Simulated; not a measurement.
# Relativistic treatment of ZnAg

```yaml
crystal:
  lattice:
    - [3.15600, 0.00000, 0.00000]
    - [0.00000, 3.15600, 0.00000]
    - [0.00000, 0.00000, 3.15600]
  atoms:
    - { symbol: Zn, position: [0.50000, 0.50000, 0.50000] }
    - { symbol: Ag, position: [0.00000, 0.00000, 0.00000] }
```

Atoms are numbered in the order listed.

The cell is COD entry 9008800, as deposited and not checked against the literature; nothing was relaxed.

One fixed cell is solved with PBE by LAPW (all electrons) under different relativistic treatments. Pressure is positive in compression.

The runs use a Γ-centred 12×12×12 k mesh, Fermi–Dirac smearing of 0.03 eV, basis error target 0.25 meV/atom, no spin polarisation.

| setting | P (GPa) |
| --- | --- |
| scalar-relativistic | 2.69 |
| non-relativistic | ? |
| with spin–orbit coupling | ? |
| scalar-relativistic, inner shells corrected to Dirac | 2.70 |

(1) Give the missing entry: row "non-relativistic", column "P (GPa)".

(2) Give the missing entry: row "with spin–orbit coupling", column "P (GPa)".

Results:

(1) 7.94.

(2) 2.59.

Cost: 4 timed runs behind this (inputs of 2 atoms) took 16 s to 5.6 min of wall time each, on one thread of AMD EPYC 7R43 (Zen 3), where recorded. Launch command of the longest: `dft run input.yaml --threads 1 --pin off --max-ram 2048MiB --backend cpu --events-out ev --progress --plain --runs-dir out`. Some hosts were shared, and the program was a development build.
